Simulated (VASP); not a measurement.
Write the native input for VASP 6.6.1 that does the following.

```
Task                   : single point
Functional             : LDA
Potentials or basis    : VASP PAW LDA potentials, release 64 (B, P)
Cutoff                 : 520 eV
k mesh                 : 6 × 6 × 4
Occupations            : gaussian, width 0.1 eV
Spin                   : no spin polarisation
Dipole correction      : no
Further INCAR settings : ALGO = Fast; EDIFF = 1e-06; NBANDS = 16
```

The structure of BP lies in POSCAR:

```
BP
1.0
    3.1883156361      0.0000000000      0.0000000000
   -1.5941578181      2.7611623362      0.0000000000
    0.0000000000      0.0000000000      5.2900735300
B P
2 2
Direct
    0.6666666700      0.3333333300      0.5004073400
    0.3333333300      0.6666666700      0.0004073400
    0.6666666700      0.3333333300      0.8745926600
    0.3333333300      0.6666666700      0.3745926600
```

Measurements of this composition are mostly on another form, of space group No. 216.

The input as run:

INCAR

```
PREC = Accurate
ENCUT = 520
EDIFF = 1E-6
ISMEAR = 0
SIGMA = 0.1
LREAL = F
LASPH = T
NELM = 100
ALGO = Fast
ISIF = 2
LWAVE = F
LCHARG = T
LELF = T
LVHAR = T
NBANDS = 16
```

KPOINTS

```
regular mesh
0
Gamma
  6 6 4
```

Potentials or basis: VASP PAW LDA potentials, release 64 (B, P).

Launch:

```bash
$ cat potpaw_LDA.64/B/POTCAR potpaw_LDA.64/P/POTCAR > POTCAR
$ mpirun -np 1 vasp_std > vasp.out
```

Results of the run:

- Pressure: -4.7 GPa
- Largest force: 0.021 eV/Å
- Band gap on the k mesh: 0.90 eV, indirect (least direct gap 2.72 eV)

It took 9.4 s on 1 thread of Intel(R) Xeon(R) Platinum 8488C (Sapphire Rapids), with other jobs on the host, peak memory 0.13 GiB.
